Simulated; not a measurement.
# VPt3: magnetic states

An exercise on one series of results from a longer session: the logs are not shown, and one member is left open.

Method: DFT PBE, scalar-relativistic, plane waves, PAW.

## The system as given

It takes space group Pm-3m (No. 221, cubic). Conventional cell: a = 3.870 Å, b = 3.870 Å, c = 3.870 Å, α = 90.00°, β = 90.00°, γ = 90.00°. V (site symmetry m-3m) has 12 Pt at 2.74 Å in its first shell of neighbours. Pt (site symmetry 4/mmm) is surrounded by 4 V at 2.74 Å and 8 Pt at 2.74 Å.

As a file:

```cif
data_structure
_symmetry_space_group_name_H-M 'P 1'
_symmetry_Int_Tables_number 1
_cell_length_a 3.8700
_cell_length_b 3.8700
_cell_length_c 3.8700
_cell_angle_alpha 90.000
_cell_angle_beta 90.000
_cell_angle_gamma 90.000
_cell_volume 57.96
loop_
_atom_site_label
_atom_site_type_symbol
_atom_site_fract_x
_atom_site_fract_y
_atom_site_fract_z
_atom_site_occupancy
V1 V 0.00000 0.00000 0.00000 1
Pt1 Pt 0.00000 0.50000 0.50000 1
Pt2 Pt 0.50000 0.00000 0.50000 1
Pt3 Pt 0.50000 0.50000 0.00000 1
```

Source of the structure: the Crystallography Open Database. It is taken as it stands there.

The first run:

File input.yaml:

```yaml
crystal:
  lattice:
    - [3.87, 0.0, 0.0]
    - [0.0, 3.87, 0.0]
    - [0.0, 0.0, 3.87]
  atoms:
    - { symbol: V, position: [0.0, 0.0, 0.0], spin: 2.0 }
    - { symbol: Pt, position: [0.0, 0.5, 0.5] }
    - { symbol: Pt, position: [0.5, 0.0, 0.5] }
    - { symbol: Pt, position: [0.5, 0.5, 0.0] }
basis:
  ecutwfc: 420
kpoints:
  mp_grid: { grid: [6, 6, 6] }
hamiltonian:
  xc: pbe
scf:
  occupations: { method: gaussian, width: 0.1 }
output:
  forces: true
  stress: true
  eigenvalues: true
  populations: true
magnetization:
  spin_polarized: true
```

The run is started by

```sh
$ dft run input.yaml --threads 1 --pin off --max-ram 2560MiB --backend cpu --events-out ev --progress --plain --runs-dir out
```

Steps of the session up to this table: Quick check of gap, pressure and forces; The base run, for reference; Start: no spin polarisation; Magnetic start: ferromagnetic; Start: large parallel starting moments; Start: antiferromagnetic, doubled cell, propagation vector (0, 0, 1/2); Magnetic start: antiferromagnetic, doubled cell, propagation vector (0, 1/2, 1/2); Magnetic start: antiferromagnetic, doubled cell, propagation vector (1/2, 1/2, 1/2); Start: small parallel starting moments.

One table of the session follows, with a row left open; its other results are not shown here.

It belongs to the step «The magnetic starts in order of energy». 

```
                                                              start  energy above the lowest (meV/atom)  pressure (GPa)
                                                      ferromagnetic                                0.00            10.0
                                    large parallel starting moments                                0.00            10.0
                                    small parallel starting moments                                0.00            10.0
antiferromagnetic, doubled cell, propagation vector (1/2, 1/2, 1/2)                                   ?               ?
    antiferromagnetic, doubled cell, propagation vector (0, 0, 1/2)                                24.3            10.2
  antiferromagnetic, doubled cell, propagation vector (0, 1/2, 1/2)                                33.3            10.1
                                                            no spin                                50.1             8.9
```

Estimate the missing values for antiferromagnetic, doubled cell, propagation vector (1/2, 1/2, 1/2).

**Answer.** energy above the lowest (meV/atom): 8.90; pressure (GPa): 10.4. In the column «energy above the lowest (meV/atom)» it lies between small parallel starting moments (0.00) and antiferromagnetic, doubled cell, propagation vector (0, 0, 1/2) (24.3).

Caveats from the session: Only these starts were tried, so a lower state is not ruled out.

Cost: 9 of the runs behind this (PBE single point; inputs of 4 to 8 atoms) took 6.5 s to 2 min of wall time each (median 35 s), on one thread of Intel Xeon at 2.8 GHz (Skylake/Cascade Lake). The hosts were shared, so the times are rough. The program was a development build.
